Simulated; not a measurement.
**HgO2: a fit and a missing row**

HgO2, C2/m, a = 6.023 Å, b = 4.180 Å, c = 4.782 Å, β = 128.8°. The structure is a COD entry; whether it is the stable form wasn't checked. The program: r2SCAN, PAW, 500 eV, Γ-centred 8×8×8 mesh on 3 atoms, Gaussian smearing 0.02 eV; no spin polarisation. Shape and atoms are relaxed at each volume; pressure is positive in compression.

```tsv
V (Å³/atom)	P (GPa)
14.692	2.09
15.161	1.25
15.630	-0.01
16.099	?
16.567	-1.66
```

Problem. Take V0 = 15.630 Å³/atom, count pressures from its P0 = -0.01 GPa, fit the third-order Birch–Murnaghan form to the other rows, and predict the missing pressure.

Solution. With the Eulerian strain f = ½[(V0/V)^(2/3) − 1] and y = (P − P0)/[3f(1 + 2f)^(5/2)], the form is the line y = B0 + 1.5 B0 (B0′ − 4) f. Rows (f, y): 0.02106, 30.0; 0.01026, 38.9; -0.01904, 31.8. Means f = 0.004093, y = 33.567; Σ(Δf)² = 0.0008610, ΣΔfΔy = 0.01324; the slope is their ratio. y = 33.50 + 15.38 f GPa, so B0 = 33.5 GPa and B0′ = 4 + 2 × (15.38)/(3 × 33.50) = 4.31. At V = 16.099, f = -0.00976, y = 33.35 and P = -0.94 GPa. The run gave -0.93 GPa, so the fit is 0.01 GPa too low, within the rms miss on the fitted rows (0.19 GPa): the form describes this series only roughly.

Spin–orbit coupling is left out, which can shift energies with elements as heavy as these.

Cost: 5 runs of about 13 core-minutes in all, on Arm Neoverse V1 (shared hosts).